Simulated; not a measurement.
All numbers below come from DFT PBE, scalar-relativistic, plane waves, PAW. All cells share a 420 eV cutoff and Γ-centred k meshes spaced at most 0.3 Å⁻¹ (0.19 for metals, 2π included).

These are static lattice energies at zero pressure. Larger cells and other orderings weren't all tried, so the list isn't exhaustive. The k mesh leaves about 4 meV/atom of noise in metals. No run is spin-polarised.

4 distinct structures were compared, and only named types are asked about.

(1) Which is lower for Ag₃O, the ReO3 or the TiAl3 (D0_22) structure, and by how much?

(2) Which is lower for Ag₃O, the Cu3Au (L1_2) or the ReO3 structure, and by how much?

(3) Which is lower for Ag₃O, the TiAl3 (D0_22) or the Cu3Au (L1_2) structure, and by how much?

Results:

(1) The ReO3 structure, by 48 meV/atom. It takes 22.5 Å³/atom against 15.7.

(2) The ReO3 structure, by 82 meV/atom. It takes 22.5 Å³/atom against 15.7.

(3) The TiAl3 (D0_22) structure, by 33 meV/atom. It takes 15.7 Å³/atom against 15.7.

Time and hardware: 6 of the runs behind this took 13 s to 3.9 min of wall time each (median 54 s), on one thread of Intel Xeon 6975P-C (Granite Rapids) or Intel Xeon Platinum 8375C (Ice Lake), where recorded. Some hosts were shared with other jobs. The program was a development build.
